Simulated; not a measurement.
Runs of the program on BaSi2. It takes space group P-3m1 (No. 164, trigonal). The conventional cell has a = 4.062 Å, b = 4.062 Å, c = 5.409 Å, α = 90.00°, β = 90.00°, γ = 120.00°. Around Ba (site symmetry -3m) lie 6 Si at 3.33 Å. Si (site symmetry 3m) is surrounded by 3 Si at 2.45 Å. The cell is a database's computed one.

| task | level | spin | cell | k mesh | smearing | points for each segment of the path | gap on the mesh (eV) | pressure (GPa) | largest force (eV/Å) |
| --- | --- | --- | --- | --- | --- | --- | --- | --- | --- |
| band structure | LDA | off | as given | 8 × 8 × 5 | fermi-dirac 0.05 eV | 14 | none | -3.6 | 0.09 |
| band structure | PBE | SOC, no magnetisation | as given | 6 × 6 × 4 | fermi-dirac 0.05 eV | 14 | none | (a) | 0.07 |
| band structure | PBE | off | as given | 8 × 8 × 5 | fermi-dirac 0.05 eV | 14 | none | -0.3 | 0.09 |
| single point | PBE | off | as given | 8 × 8 × 5 | gaussian 0.011 eV | - | none | -0.3 | 0.09 |
| relaxation of cell and atoms | LDA | off | relaxed | 8 × 8 × 5 | fermi-dirac 0.05 eV | - | - | 0.0 | - |

Alike in all rows: potentials or basis built-in PAW; cutoff (eV) 420.

**Question.** Estimate the missing entries.

**Answer.** (a) -0.4.

Caveats: spin-orbit coupling is left out, which moves the levels of the heavy elements (some runs); the PAW data sets come from PBE, with cores solved anew for the run's functional, which leaves a small shift of forces and pressure (some runs); the plane-wave basis is chosen anew once the cell has moved, so the energies of steps on either side of that aren't comparable (some runs).

A k mesh can miss the band edges, and rows without SOC leave out spin-orbit coupling on Ba.

A gap of «none» marks a metal or a gap under the smearing width.

Wall time of the runs with 3 atoms in the input: PBE single point, 0.99 s; LDA band structure, 1.8 s; PBE band structure, 1.8 s; LDA cell relaxation, 3.7 s; PBE band structure with spin-orbit coupling, 17 s. They ran on 2 threads of AMD EPYC 9R14 (Zen 4). Launch command: `dft run input.yaml --threads 2 --pin off --max-ram 5632MiB --backend cpu --events-out ev --progress --plain --runs-dir out`. The times give a sense of scale, and aren't a controlled comparison. The hosts were shared, and the program was a development build.
